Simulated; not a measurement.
# Sc2Co, one cell by several methods

```
Sc Co
1.0
    -3.18850    3.18850    2.80900
     3.18850   -3.18850    2.80900
     3.18850    3.18850   -2.80900
Sc Co
4 2
Direct
  0.67440 0.17440 0.84880
  0.17440 0.32560 0.50000
  0.32560 0.82560 0.15120
  0.82560 0.67440 0.50000
  0.25000 0.25000 0.00000
  0.75000 0.75000 0.00000
```

Atoms are numbered in the order listed.

The cell is COD entry 1524513, as deposited and not checked against the literature; nothing was relaxed.

All numbers are computed: DFT, PBE, PAW with the program's default frozen-core files, scalar-relativistic; DFT, PBE, all-electron PAW with datasets made for the crystal, scalar-relativistic; DFT, PBE, all-electron LAPW, scalar-relativistic.

For PAW: a Γ-centred 7×7×6 k mesh, Fermi–Dirac smearing of 0.03 eV, cutoff 420 eV, spin-polarised from start moments Co5 2, Co6 2 μB (the moments died away, and the run ended non-magnetic); this mesh doesn't keep the crystal's whole symmetry, which leaves small spurious terms. The crystal-made all-electron datasets (AE datasets) take a cutoff of 240 eV at this cell. LAPW targets a basis error of 0.5 meV/atom. The runs share mesh, smearing and spin set-up. Plane-wave (PAW) pressures include the program's estimate of the Pulay term.

Stress and pressure are positive in compression.

Levels count from the Fermi level.

```
                      quantity     PAW  AE datasets    LAPW
                pressure (GPa)   -2.14        -2.14   -2.14
               stress xx (GPa)   -2.45        -2.45   -2.45
               stress zz (GPa)   -1.52        -1.52   -1.53
               stress xy (GPa)    0.06         0.06    0.06
        force on Sc1, x (eV/Å)   0.136        0.135   0.135
highest filled level at Γ (eV)  -0.099       -0.099  -0.099
  lowest empty level at Γ (eV)   0.106        0.105   0.105
highest filled level at Z (eV)  -0.095       -0.094  -0.094
  lowest empty level at Z (eV)   0.119        0.119   0.119
highest filled level at X (eV)  -0.116       -0.117  -0.117
  lowest empty level at X (eV)   0.243        0.243   0.243
```

Cost: 3 timed runs behind this (inputs of 6 atoms) took 94 s to 7.2 min of wall time each, on 2 threads (processor not recorded). The program was a development build.
